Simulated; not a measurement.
## Sc on a Ti site in TiO2

Level of theory: PBE, collinear spin where a state has unpaired electrons to hold, scalar-relativistic; plane waves to 420 eV (PAW set soft_2), k-mesh 2×2×2 shifted by half a step.

The relaxed host crystal (Kohn–Sham gap 2.12 eV over the whole zone):

```cif
data_structure
_symmetry_space_group_name_H-M 'P 1'
_symmetry_Int_Tables_number 1
_cell_length_a 5.5433
_cell_length_b 5.5433
_cell_length_c 5.5433
_cell_angle_alpha 139.919
_cell_angle_beta 139.919
_cell_angle_gamma 57.976
_cell_volume 69.99
loop_
_atom_site_label
_atom_site_type_symbol
_atom_site_fract_x
_atom_site_fract_y
_atom_site_fract_z
_atom_site_occupancy
Ti1 Ti 0.00000 0.00000 0.00000 1
Ti2 Ti 0.75000 0.25000 0.50000 1
O1 O 0.95648 0.45648 0.50000 1
O2 O 0.20648 0.20648 0.00000 1
O3 O 0.54352 0.04352 0.50000 1
O4 O 0.79352 0.79352 0.00000 1
```

Supercell of 30 atoms, rows of the matrix [[-1,0,-2],[0,-2,-1],[-1,1,1]] times the cell vectors; Sc on a Ti site at (0.000, 0.000, 0.000) in fractions of the cell above. Atoms are relaxed at the host's cell; charged cells sit in a uniform background.

Distances from the Sc atom (Å), by shell of the perfect crystal:

```csv
shell,perfect crystal,charge 0,charge -1
6 O,1.96 (1.95 to 2.00),2.07 (2.04 to 2.14),2.06 (2.03 to 2.11)
```

```tsv
charge	moment of the cell (μB)	moment on Sc (μB)	gap of the cell on the mesh (eV)	carriers
0	1.00	0.00	0.00	in a band of the host or near its edge
-1	0.00	0.00	2.43	none in the bands
```

On this mesh the host's own supercell has a gap of 2.32 eV.

Q: What do these numbers say about the valence and the carriers?

A: At charge 0 a carrier lies in a band of the host or at its edge (levels aligned by the semicore states), so it isn't shown to be bound to the defect (semilocal functionals spread carriers too far and can miss a bound one), and no level is taken from that state.

No formation energy is given for the neutral state, since the neutral cell holds a carrier in a band.

No transition between neighbouring charges can be given. Lowest charge for a Fermi level at mid gap: -1, at the conduction band bottom: -1 (among the charges 0, -1). With the Fermi level at the valence band top the state -1 costs 1.43 eV, and 0.37 eV with the Fermi level at mid gap, which lies 1.06 eV above the valence band top; atoms are taken from and to the elements' standard states.

Caveats: semilocal functionals make gaps too small, which shifts levels too; small supercell, so energies and levels can be off by tenths of an eV; the atoms kept the symmetry of the start, so a distorted state could lie lower.

Run times: 6 of the runs behind this took 2.9 to 73 s of wall time each (median 15 s), on 8 threads of Arm Neoverse V2. Among them: PBE single point (30 atoms), 2.9 s; PBE cell relaxation (6 atoms), 11 s; PBE relaxation (2 runs, 30 atoms), 19 to 73 s each; PBE phonon run, 48 s. Launch command: `dft run input.yaml --threads 8 --pin off --max-ram 16384MiB --backend cpu --events-out ev --progress --plain --runs-dir out`. This isn't a like-for-like benchmark. The machines were shared with other jobs. The program was a development build.
